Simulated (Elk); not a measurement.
**SnS2 (Berndtite-2T): equation of state with LDA**

Crystal: SnS2 (Berndtite-2T).

```
Sn S
1.0
     3.63900    0.00000    0.00000
    -1.81950    3.15147    0.00000
     0.00000    0.00000    5.86800
Sn S
1 2
Direct
  0.00000 0.00000 0.00000
  0.66667 0.33333 0.75000
  0.33333 0.66667 0.25000
```

| Item | Value |
| --- | --- |
| Program | Elk 11.2.3 (patched build) |
| Task | equation of state |
| Functional | LDA |
| Potentials or basis | APW+lo converged |
| rgkmax | 10 |
| k mesh | 8 × 8 × 5 |
| Occupations | fermi-dirac, width 0.05 eV |
| Spin | no spin polarisation |

```yaml
Equilibrium_volume: 22.25 Å³/atom
Bulk_modulus_at_fixed_shape_and_positions: 85 GPa
Pressure_derivative_of_the_bulk_modulus: 4.7
```

Energy against volume, from the lowest point:
```
volume (Å³/atom)  energy (meV/atom)
          21.086              17.69
          21.535               6.21
          21.983               0.52
          22.432               0.00
          22.880               4.08
          23.329              12.25
          23.778              24.06
```

All runs of the series together: 6.7 min on 4 threads of Intel(R) Xeon(R) Platinum 8559C (Emerald Rapids), on a shared host.

Caveat: the cell was scaled at fixed shape and fractional positions, which overstates the stiffness of a crystal with free parameters, most of all of layers and chains.
